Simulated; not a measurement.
Crystal: LaCo2P2.

```
La Co P
1.0
    -1.90019    1.90019    5.50705
     1.90019   -1.90019    5.50705
     1.90019    1.90019   -5.50705
La Co P
1 2 2
Cartesian
  0.0000 0.0000 0.0000
  1.9002 0.0000 2.7535
  0.0000 1.9002 2.7535
  0.0000 0.0000 7.1553
  0.0000 0.0000 3.8588
```

The cell is a database's computed one.

Alike in all runs: program unnamed; functional PBEsol; potentials or basis built-in PAW; cutoff 420 eV (not typed: the program's choice for these potentials); k mesh 10 × 10 × 10; occupations fermi-dirac, width 0.05 eV.

The same cell was started in several ways:

```csv
start,free energy over the lowest (meV/atom),net moment (μB),site or absolute moments (μB),gap
no spin polarisation,9.9,-,-,none (metal or under the smearing width)
"collinear spin, ferromagnetic start of up to 3.5 μB",0.0,1.05,La +0.01; Co +0.51; P +0.01,none (metal or under the smearing width)
"collinear spin, random start of up to 1.63 μB",0.0,1.05,La +0.01; Co +0.51; P +0.01,none (metal or under the smearing width)
"collinear spin, antiferromagnetic start of up to 2 μB",0.0,1.05,La +0.01; Co +0.51; P +0.01,none (metal or under the smearing width)
"collinear spin, ferromagnetic start of up to 2 μB",0.0,1.05,La +0.01; Co +0.51; P +0.01,none (metal or under the smearing width)
"collinear spin, ferrimagnetic start of up to 2 μB",0.0,1.05,La +0.01; Co +0.51; P +0.01,none (metal or under the smearing width)
```

Allowing spin polarisation gains 10 meV/atom. A still lower state may exist.

Caveats: the starting moments weren't kept (some runs).

Cost: 6 timed runs behind this (PBEsol single point; inputs of 5 atoms) took 18 s to 2 min of wall time each (median 82 s), on one thread of Intel Xeon at 2.3 GHz. Launch command: `dft run input.yaml --threads 1 --pin off --max-ram 3584MiB --backend cpu --events-out ev --progress --plain --runs-dir out`. The hosts were shared, so the times are rough. The program was a development build.
